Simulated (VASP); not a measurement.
# SiRu (Pm-3m) in VASP: equation of state

Aim: energy against volume of SiRu in PBE, for its equilibrium volume and stiffness.

Program: VASP 6.6.1. These are calculated values, not measurements. Logs are shortened: lines on timing, memory, paths and dates and some standing lists are left out, and cuts for length are marked.

## (1) Starting point

It takes space group Pm-3m (No. 221, cubic). Conventional cell: a = 2.916 Å, b = 2.916 Å, c = 2.916 Å, α = 90.00°, β = 90.00°, γ = 90.00°. Ru (site symmetry m-3m) has 8 Si at 2.53 Å as nearest neighbours. Si (site symmetry m-3m) is surrounded by 8 Ru at 2.53 Å.

The cell comes from a database or a generator and needn't be the stable form of this composition.

## (2) Equation of state, PBE, 11.66 Å³/atom (volume scaled by 0.94)

File INCAR:

```
ALGO = Normal
EDIFF = 1E-7
ENCUT = 520
GGA = PE
ISIF = 2
ISMEAR = -1
LASPH = True
LCHARG = False
LREAL = False
LWAVE = False
NBANDS = 16
NELM = 80
PREC = Accurate
SIGMA = 0.05
```

File KPOINTS:

```
k-points
0
Gamma
  9 9 9
```

File POSCAR:

```
SiRu
1.0
    2.8565946303      0.0000000000      0.0000000000
    0.0000000000      2.8565946303      0.0000000000
    0.0000000000      0.0000000000      2.8565946303
Ru Si
1 1
Direct
    0.0000000000      0.0000000000      0.0000000000
    0.5000000000      0.5000000000      0.5000000000
```

Potentials or basis: VASP PAW PBE potentials, release 64 (Ru_pv, Si).

Launch:

```sh
> cat potpaw_PBE.64/Ru_pv/POTCAR potpaw_PBE.64/Si/POTCAR > POTCAR
> mpirun -np 1 vasp_std > vasp.out
```

OUTCAR:

```text
EDIFF = 1E-7
   ENCUT = 520
   GGA = PE
   ISIF = 2
   ISMEAR = -1
   LASPH = True
   LREAL = False
   NELM = 80
   PREC = Accurate

 ion  position               nearest neighbor table
   1  0.000  0.000  0.000-   2 2.47   2 2.47   2 2.47   2 2.47   2 2.47   2 2.47   2 2.47   2 2.47

   2  0.500  0.500  0.500-   1 2.47   1 2.47   1 2.47   1 2.47   1 2.47   1 2.47   1 2.47   1 2.47

  LATTYP: Found a simple cubic cell.
 ALAT       =     2.8565946303

  Lattice vectors:

 A1 = (   2.8565946303,   0.0000000000,   0.0000000000)
 A2 = (   0.0000000000,   2.8565946303,   0.0000000000)
 A3 = (   0.0000000000,   0.0000000000,   2.8565946303)

Analysis of symmetry for initial positions (statically):
=====================================================================
 Subroutine PRICEL returns:
 Original cell was already a primitive cell.

 Routine SETGRP: Setting up the symmetry group for a
 simple cubic supercell.

 Subroutine GETGRP returns: Found 48 space group operations
 (whereof 48 operations were pure point group operations)
 out of a pool of 48 trial point group operations.

The static configuration has the point symmetry O_h .

Analysis of symmetry for dynamics (positions and initial velocities):
=====================================================================
 Subroutine PRICEL returns:
 Original cell was already a primitive cell.

 Routine SETGRP: Setting up the symmetry group for a
 simple cubic supercell.

 Subroutine GETGRP returns: Found 48 space group operations
 (whereof 48 operations were pure point group operations)
 out of a pool of 48 trial point group operations.

The dynamic configuration has the point symmetry O_h .

 Subroutine INISYM returns: Found 48 space group operations
 (whereof 48 operations are pure point group operations),
 and found     1 'primitive' translations

----------------------------------------------------------------------------------------

                                     Primitive cell

  volume of cell :      23.3102

  direct lattice vectors                    reciprocal lattice vectors
     2.856594630  0.000000000  0.000000000     0.350067171  0.000000000  0.000000000
     0.000000000  2.856594630  0.000000000     0.000000000  0.350067171  0.000000000
     0.000000000  0.000000000  2.856594630     0.000000000  0.000000000  0.350067171

  length of vectors
     2.856594630  2.856594630  2.856594630     0.350067171  0.350067171  0.350067171

  position of ions in fractional coordinates (direct lattice)
     0.000000000  0.000000000  0.000000000
     0.500000000  0.500000000  0.500000000

  ion indices of the primitive-cell ions
   primitive index   ion index
                 1           1
                 2           2

----------------------------------------------------------------------------------------

 KPOINTS: k-points

Automatic generation of k-mesh.
 Grid dimensions read from file:
 generate k-points for:    9    9    9

 Generating k-lattice:

  Cartesian coordinates                     Fractional coordinates (reciprocal lattice)
     0.038896352  0.000000000  0.000000000     0.111111111  0.000000000  0.000000000
     0.000000000  0.038896352  0.000000000     0.000000000  0.111111111  0.000000000
     0.000000000  0.000000000  0.038896352     0.000000000  0.000000000  0.111111111

  Length of vectors
     0.038896352  0.038896352  0.038896352

  Shift w.r.t. Gamma in fractional coordinates (k-lattice)
     0.000000000  0.000000000  0.000000000

 Subroutine IBZKPT returns following result:
 ===========================================

 Found     35 irreducible k-points:

 Following reciprocal coordinates:
            Coordinates               Weight
  0.000000  0.000000  0.000000      1.000000
  0.111111  0.000000  0.000000      6.000000
  0.222222  0.000000  0.000000      6.000000
  0.333333  0.000000  0.000000      6.000000
  0.444444  0.000000  0.000000      6.000000
  0.111111  0.111111  0.000000     12.000000
[... 27 lines left out ...]
  0.444444  0.444444  0.333333     24.000000
  0.444444  0.444444  0.444444      8.000000
   k-points           NKPTS =     35   k-points in BZ     NKDIM =     35   number of bands    NBANDS=     16
   number of dos      NEDOS =    301   number of ions     NIONS =      2
   total plane-waves  NPLWV =  13824
   dimension x,y,z NGX =    24 NGY =   24 NGZ =   24
   dimension x,y,z NGXF=    48 NGYF=   48 NGZF=   48
   ions per type =               1   1
   NGX,Y,Z   is equivalent  to a cutoff of  13.97, 13.97, 13.97 a.u.
   NGXF,Y,Z  is equivalent  to a cutoff of  27.93, 27.93, 27.93 a.u.
 SYSTEM =  unknown system
   PREC   = accura    normal or accurate (medium, high low for compatibility)
   ISTART =      0    job   : 0-new  1-cont  2-samecut
   ICHARG =      2    charge: 1-file 2-atom 10-const
   ISPIN  =      1    spin polarized calculation?
   LNONCOLLINEAR =      F non collinear calculations
   LSORBIT =      F    spin-orbit coupling
   LASPH  =      T    aspherical Exc in radial PAW
   ENCUT  =  520.0 eV  38.22 Ry    6.18 a.u.   5.31  5.31  5.31*2*pi/ulx,y,z
   NELM   =     80;   NELMIN=  2; NELMDL= -5     # of ELM steps
   EDIFF  = 0.1E-06   stopping-criterion for ELM
   LREAL  =      F    real-space projection
   EDIFFG = 0.1E-05   stopping-criterion for IOM
   NSW    =      0    number of steps for IOM
   IBRION =     -1    ionic relax: 0-MD 1-quasi-New 2-CG
   NFREE  =      0    steps in history (QN), initial steepest desc. (CG)
   ISIF   =      2    stress and relaxation
   ISYM   =      2    0-nonsym 1-usesym 2-fastsym
   POTIM  = 0.5000    time-step for ionic-motion
   TEBEG  =    0.0;   TEEND  =   0.0 temperature during run
   PSTRESS=    0.0 pullay stress
   NELECT =      18.0000    total number of electrons
   NUPDOWN=      -1.0000    fix difference up-down
   EMIN   =  10.00;   EMAX   =-10.00  energy-range for DOS
   EFERMI =   0.00;   METHOD = LEGACY
   ISMEAR =    -1;   SIGMA  =   0.05  broadening in eV -4-tet -1-fermi 0-gaus
   EFERMI_NEDOS =   21; number of points for ismear=-14 and -15
   IALGO  =     38    algorithm
   IMIX   =      4    mixing-type and parameters
     AMIX     =   0.40;   BMIX     =  1.00
     AMIX_MAG =   1.60;   BMIX_MAG =  1.00
  volume/ion in A,a.u.               =      11.66        78.65
  Fermi-wavevector in a.u.,A,eV,Ry     =   1.501932  2.838241 30.692035  2.255801
  Thomas-Fermi vector in A             =   2.613239
   LORBIT       =      0    0 simple, 1 ext, 2 COOP (PROOUT), +10 PAW based schemes
   GGA     = PE    functional components
   LHFCALC =     F    Hartree Fock is set to
   AEXX    =    0.0000 exact exchange contribution
   IVDW    =     0    specifies the selected vdW correction
   LEPSILON=     F    determine dielectric tensor
   LRPA    =     F    only Hartree local field effects (RPA)
 non-spin polarized calculation
  energy-cutoff  :      520.00
  volume of cell :       23.31
 maximum number of plane-waves:       647
 NGX is ok and might be reduce to    24
   NGX = 11   NGY = 11   NGZ = 11

 number of electron      18.0000003 magnetization

 Free energy of the ion-electron system (eV)
  ---------------------------------------------------
  ext. energy  EPLUGINS =         0.00000000
  ---------------------------------------------------
  free energy    TOTEN  =       -15.75152688 eV

  energy without entropy =      -15.74786930  energy(sigma->0) =      -15.74969809

 E-fermi :  14.6441     XC(G=0): -13.5799

 val. band max:       14.5778871770   @ k =   0.4444   0.4444   0.3333
 cond. band min:      14.7960249847   @ k =   0.4444   0.4444   0.4444
 fundamental gap:      0.2181378077
 Fermi energy:        14.6440854261

 k-point     1 :       0.0000    0.0000    0.0000
  band No.  band energies     occupation
      1     -28.4287      2.00000
      2     -28.4287      2.00000
      3     -28.4287      2.00000
      4       0.8063      2.00000
      5       8.9100      2.00000
      6       8.9100      2.00000
[... 8 lines left out ...]
     15      25.4557      0.00000
     16      27.2283      0.00000

 k-point     2 :       0.1111    0.0000    0.0000
  band No.  band energies     occupation
      1     -28.4710      2.00000
      2     -28.4250      2.00000
      3     -28.4250      2.00000
      4       1.0627      2.00000
      5       8.9380      2.00000
      6       9.0171      2.00000
[... 8 lines left out ...]
     15      25.4570      0.00000
     16      28.0596      0.00000

 k-point     3 :       0.2222    0.0000    0.0000
  band No.  band energies     occupation
      1     -28.5772      2.00000
      2     -28.4155      2.00000
      3     -28.4155      2.00000
      4       1.8039      2.00000
      5       8.7283      2.00000
      6       9.3076      2.00000
[... 8 lines left out ...]
     15      25.4879      0.00000
     16      29.8266      0.00000

 k-point     4 :       0.3333    0.0000    0.0000
  band No.  band energies     occupation
      1     -28.6960      2.00000
      2     -28.4047      2.00000
      3     -28.4047      2.00000
      4       2.9541      2.00000
      5       7.7593      2.00000
      6       9.6796      2.00000
[... 8 lines left out ...]
     15      25.6873      0.00000
     16      27.4242      0.00000

 k-point     5 :       0.4444    0.0000    0.0000
  band No.  band energies     occupation
      1     -28.7726      2.00000
      2     -28.3975      2.00000
      3     -28.3975      2.00000
      4       4.3692      2.00000
      5       6.2563      2.00000
      6       9.9539      2.00000
[... 8 lines left out ...]
     15      25.1768      0.00000
     16      25.4586      0.00000

 k-point     6 :       0.1111    0.1111    0.0000
  band No.  band energies     occupation
      1     -28.4693      2.00000
      2     -28.4648      2.00000
      3     -28.4212      2.00000
      4       1.3121      2.00000
      5       9.0413      2.00000
      6       9.0631      2.00000
[... 8 lines left out ...]
     15      25.4570      0.00000
     16      28.6723      0.00000

 k-point     7 :       0.2222    0.1111    0.0000
  band No.  band energies     occupation
      1     -28.5726      2.00000
      2     -28.4567      2.00000
      3     -28.4118      2.00000
      4       2.0303      2.00000
      5       8.8488      2.00000
      6       9.3462      2.00000
[... 8 lines left out ...]
     15      26.0889      0.00000
     16      28.9345      0.00000

 k-point     8 :       0.3333    0.1111    0.0000
  band No.  band energies     occupation
      1     -28.6907      2.00000
      2     -28.4452      2.00000
      3     -28.4009      2.00000
      4       3.1349      2.00000
      5       7.8630      2.00000
      6       9.7352      2.00000
[... 8 lines left out ...]
     15      26.4735      0.00000
     16      26.7227      0.00000

 k-point     9 :       0.4444    0.1111    0.0000
  band No.  band energies     occupation
      1     -28.7667      2.00000
      2     -28.4377      2.00000
      3     -28.3939      2.00000
      4       4.4484      2.00000
      5       6.4460      2.00000
      6      10.0801      2.00000
[... 8 lines left out ...]
     15      25.3745      0.00000
     16      25.4579      0.00000
[... 381 lines left out ...]
 k-point    30 :       0.4444    0.3333    0.2222
  band No.  band energies     occupation
      1     -28.7163      2.00000
      2     -28.6342      2.00000
      3     -28.5104      2.00000
      4       5.1487      2.00000
      5       8.0277      2.00000
      6       8.3737      2.00000
[... 8 lines left out ...]
     15      25.4586      0.00000
     16      25.7738      0.00000

 k-point    31 :       0.4444    0.4444    0.2222
  band No.  band energies     occupation
      1     -28.7063      2.00000
      2     -28.7053      2.00000
      3     -28.5024      2.00000
      4       5.2602      2.00000
      5       8.1145      2.00000
      6       8.2432      2.00000
[... 8 lines left out ...]
     15      25.2016      0.00000
     16      25.4582      0.00000

 k-point    32 :       0.3333    0.3333    0.3333
  band No.  band energies     occupation
      1     -28.6356      2.00000
      2     -28.6265      2.00000
      3     -28.6265      2.00000
      4       5.2383      2.00000
      5       8.0277      2.00000
      6       8.0277      2.00000
[... 8 lines left out ...]
     15      23.8863      0.00000
     16      25.4584      0.00000

 k-point    33 :       0.4444    0.3333    0.3333
  band No.  band energies     occupation
      1     -28.7011      2.00000
      2     -28.6229      2.00000
      3     -28.6175      2.00000
      4       5.6451      2.00000
      5       7.6575      2.00000
      6       7.7096      2.00000
[... 8 lines left out ...]
     15      24.2463      0.00000
     16      25.4580      0.00000

 k-point    34 :       0.4444    0.4444    0.3333
  band No.  band energies     occupation
      1     -28.6916      2.00000
      2     -28.6906      2.00000
      3     -28.6111      2.00000
      4       5.9710      2.00000
      5       7.3912      2.00000
      6       7.4432      2.00000
[... 8 lines left out ...]
     15      23.2580      0.00000
     16      25.4571      0.00000

 k-point    35 :       0.4444    0.4444    0.4444
  band No.  band energies     occupation
      1     -28.6823      2.00000
      2     -28.6810      2.00000
      3     -28.6810      2.00000
      4       6.5834      2.00000
      5       7.0198      2.00000
      6       7.0198      2.00000
[... 8 lines left out ...]
     15      22.1840      0.00000
     16      25.4552      0.00000

------------------------ aborting loop because EDIFF is reached ----------------------------------------

  FORCE on cell =-STRESS in cart. coord.  units (eV):
  Direction    XX          YY          ZZ          XY          YZ          ZX
  --------------------------------------------------------------------------------------
  -------------------------------------------------------------------------------------
  Total        3.7600914      3.7600914      3.7600914     -0.0000000     -0.0000000      0.0000000
  in kB      258.4420254    258.4420254    258.4420254     -0.0000000     -0.0000000      0.0000000
  external PRESSURE =     258.4420254 kB  Pullay stress =       0.0000000 kB

 VOLUME and BASIS-vectors are now :
 -----------------------------------------------------------------------------
  energy-cutoff  :      520.00
  volume of cell :       23.31
      direct lattice vectors                 reciprocal lattice vectors
     2.856594630  0.000000000  0.000000000     0.350067171  0.000000000  0.000000000
     0.000000000  2.856594630  0.000000000     0.000000000  0.350067171  0.000000000
     0.000000000  0.000000000  2.856594630     0.000000000  0.000000000  0.350067171

 POSITION                                       TOTAL-FORCE (eV/Angst)
 -----------------------------------------------------------------------------------
      0.00000      0.00000      0.00000         0.000000      0.000000      0.000000
      1.42830      1.42830      1.42830         0.000000      0.000000      0.000000
 -----------------------------------------------------------------------------------
    total drift:                                0.000000      0.000000      0.000000

  FREE ENERGIE OF THE ION-ELECTRON SYSTEM (eV)
  ---------------------------------------------------
  free  energy   TOTEN  =       -15.7515268833 eV

  energy  without entropy=      -15.7478692984  energy(sigma->0) =      -15.74969809
```

It took 7.9 s on 1 thread of Intel Xeon 6975P-C (Granite Rapids), shared host; peak memory 0.13 GiB.

Results:

```
Free energy            : -15.7515 eV
Pressure               : 25.8 GPa
Band gap on the k mesh : none (metal or under the smearing width)
```

(Part 1 of 2 ends here.)
